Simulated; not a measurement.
## Debugging a calculation of Mn3Al

Intended: Mn3Al, PBE, plane waves and PAW. The input:

```yaml
crystal:
  lattice:
    - [0.0, 2.858028, 2.858028]
    - [2.858028, 0.0, 2.858028]
    - [2.858028, 2.858028, 0.0]
  atoms:
    - { symbol: Mn, position: [0.75, 0.75, 0.75], spin: 1.12 }
    - { symbol: Mn, position: [0.25, 0.25, 0.25], spin: 1.12 }
    - { symbol: Mn, position: [0.0, 0.0, 0.0], spin: 0.95 }
    - { symbol: Al, position: [0.5, 0.5, 0.5] }
basis:
  ecutwfc: 420
kpoints:
  mp_grid: { grid: [12, 12, 12] }
hamiltonian:
  xc: pbe
scf:
  occupations: { method: gaussian, width: 0.1 }
  n_extra_bands: 0
output:
  forces: true
  stress: true
  eigenvalues: true
  populations: true
magnetization:
  spin_polarized: true
```

Command:

```bash
dft run input.yaml --threads 1 --pin off --max-ram 2560MiB --backend cpu --events-out ev --progress --plain --runs-dir out
```

The program printed:

```text
Error: inconsistent input (scf.n_extra_bands): n_bands = 24 cannot host the net starting moment |Σ_I m_I| = 3.1900 μB: with N_el = 48 the majority spin channel must hold (N_el + |M|)/2 = 25.5950 electrons at no more than one per band — at least 26 bands (24 bands cap the reachable moment at 2·n_bands − N_el = 0.0000 μB); raise scf.n_extra_bands until at least 26 bands are solved (omitted, it auto-derives to 31)
```

**Question.** Which fault does the input hold?
A. An atom left out of the cell, with fixed occupations
B. Lattice vectors converted from bohr twice
C. Too few bands for the starting moment
D. A Hubbard U on a shell that the atom lacks
E. A total moment locked at a wrong value

**Answer.** C. The majority spin channel needs (N + |M|)/2 bands for N electrons and a moment M. The cure is more bands.

Mended input, as a difference (which also takes the starting moments of the reference run):

```diff
 crystal:
   atoms:
-    - { symbol: Mn, position: [0.75, 0.75, 0.75], spin: 1.12 }
-    - { symbol: Mn, position: [0.25, 0.25, 0.25], spin: 1.12 }
-    - { symbol: Mn, position: [0.0, 0.0, 0.0], spin: 0.95 }
+    - { symbol: Mn, position: [0.75, 0.75, 0.75], spin: 1.22 }
+    - { symbol: Mn, position: [0.25, 0.25, 0.25], spin: 1.22 }
+    - { symbol: Mn, position: [0.0, 0.0, 0.0], spin: 1.05 }
 scf:
-  n_extra_bands: 0
```

With the mended input the run converges and gives a pressure of -0.51 GPa, no gap, site moments (μB) Mn +1.02 (×2), Mn +0.87.

The mended run took 9.5 s on 1 thread of AMD EPYC 9R45 96-Core Processor (Zen 5), on a shared host, peak memory 0.54 GiB.